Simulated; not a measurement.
VClO

Level of theory: DFT, r²SCAN, scalar-relativistic, collinear spin; plane waves to 500 eV with PAW datasets, 8×8×4 k-mesh, Gaussian smearing of 0.05 eV; PAW files: the program's generated set soft_2.

```yaml
crystal:
  lattice:
    - [3.33104, 0.00000, 0.00000]
    - [0.00000, 3.74941, 0.00000]
    - [0.00000, 0.00000, 8.19716]
  atoms:
    - { symbol: V, position: [0.00000, 0.50000, 0.11234] }
    - { symbol: V, position: [0.50000, 0.00000, 0.88766] }
    - { symbol: Cl, position: [0.50000, 0.50000, 0.31899] }
    - { symbol: Cl, position: [0.00000, 0.00000, 0.68101] }
    - { symbol: O, position: [0.50000, 0.50000, 0.95831] }
    - { symbol: O, position: [0.00000, 0.00000, 0.04169] }
```

The chain of runs began from a cell as deposited in COD, expanded in volume.

Magnetic state: ferromagnetic, site spin moments V 1.53 μB.

The run above is the reference. The same cell was run again with other input settings; several of them aren't fit for production, so the rows show the settings' effect and aren't properties of the material.

```tsv
keys changed	outcome	ΔE (meV/atom)	P (GPa)	gap on the mesh (eV)	cell moment (μB)	largest force component (eV/Å)	SCF iterations	rough core-seconds	new warnings
none (reference)	converged	0.0	0.0	0.22	4.00	0.002	–	–	–
kpoints.mp_grid.grid: [8, 8, 4] → [6, 6, 3]	converged	0.0	0.0	0.22	4.00	0.002	23	230	–
```

ΔE is the energy with the smearing extrapolated to zero. It is left out where the change alters the Hamiltonian or the spin treatment. The varied runs start from atomic densities (corrected by the program's trained start where that serves), with the default search for lower states unless a row changes it, while the reference went on from a saved state, so a magnet may end in another state whatever the setting.

Task: What happens with these changes: hamiltonian.xc: "r2scan" → "pbesol"; kpoints.mp_grid.grid: [8, 8, 4] → [10, 10, 5]; scf.occupations.method: "gaussian" → "fermi_dirac"; scf.occupations.width: 0.05 → 0.025?

Result: outcome converged, P (GPa) -3.5, gap on the mesh (eV) metal, cell moment (μB) 4.00, largest force component (eV/Å) 0.411, SCF iterations 13, rough core-seconds 100.

Task: What happens with these changes: kpoints.mp_grid.shift: [0.5, 0.5, 0.5]; hamiltonian.dispersion: "d4"?

Result: outcome converged, P (GPa) -0.7, gap on the mesh (eV) 0.28, cell moment (μB) 4.00, largest force component (eV/Å) 0.010, SCF iterations 20, rough core-seconds 240.

The pair part of a dispersion correction pulls inward (a three-body part mostly pushes out), and in metals and ionic crystals with large ions it often overbinds.

3 further runs (cut off, refused for memory, with changed atoms or starts, or in doubt) are left out.

Of the reference: The run wasn't fully tested for a lower electronic state. Site moments are of spin, integrated over atomic spheres. The structure is built of weakly bound layers, and this functional has no dispersion term, so their spacing and all that hangs on it (volume, the soft elastic constants, low modes, dielectric constants) are poorly given. The relaxed cell is 4 % larger in volume than the cell of this structure in the Crystallography Open Database (16.45 Å³/atom, 1975).

Hardware used for the timed run behind this: 4 threads of Arm Neoverse V1. The host was shared with other jobs. The program was a development build.
